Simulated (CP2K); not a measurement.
Pa under changes of volume

One of the cells (25.441 Å³/atom); the others are scaled copies at fixed shape and fractional positions:

```
CELL_PARAMETERS angstrom
3.23437 0.00000 0.00000
-1.59202 2.81543 0.00000
-0.82118 -1.40772 2.79377
ATOMIC_POSITIONS crystal
Pa 0.00000 0.00000 0.00000
```

* Program: CP2K 2026.2
* Functional: PBE
* Potentials or basis: GTH_POTENTIALS Pa GTH-PBE-q13; DZVP-MOLOPT-SR-GTH basis
* Density cutoff: 6123 eV
* k mesh: 11 × 11 × 11
* Occupations: fermi-dirac, width 0.05 eV
* Spin: no spin polarisation

| volume (Å³/atom) | energy over the lowest point (meV/atom) | pressure (GPa) |
| --- | --- | --- |
| 23.944 | ? | ? |
| 24.443 | 9.55 | 3.6 |
| 24.942 | 1.70 | 1.5 |
| 25.441 | 0.00 | -0.3 |
| 25.939 | 3.80 | -2.0 |
| 26.438 | 12.44 | -3.5 |

What does the run at 23.944 Å³/atom give?

Energy over the lowest point 24.06 meV/atom; pressure 5.8 GPa.

Worked out: A Birch-Murnaghan fit of order 3 (a polynomial in V^(-2/3)) to the other rows has its minimum at 25.34 Å³/atom with B0 = V·E''(V) = 91 GPa and B' = 5.1 at fixed shape and positions, which overstates the stiffness. It gives 24.37 meV/atom at 23.944 Å³/atom, against the run's 24.06, and -dE/dV = 6.0 GPa, against 5.8.

Energies are extrapolated to zero smearing.

Caveats: the basis of atomic orbitals isn't converged, which shifts pressures, moduli and gaps.

Time and hardware: 6 timed runs behind this (PBE single point) took 3.5 to 4.9 min of wall time each (median 3.7 min), on 4 threads of Arm Neoverse V1. Launch command: `OMP_NUM_THREADS=4 cp2k.psmp -i pa_eos.inp -o pa_eos.out`. The hosts were shared with other jobs.
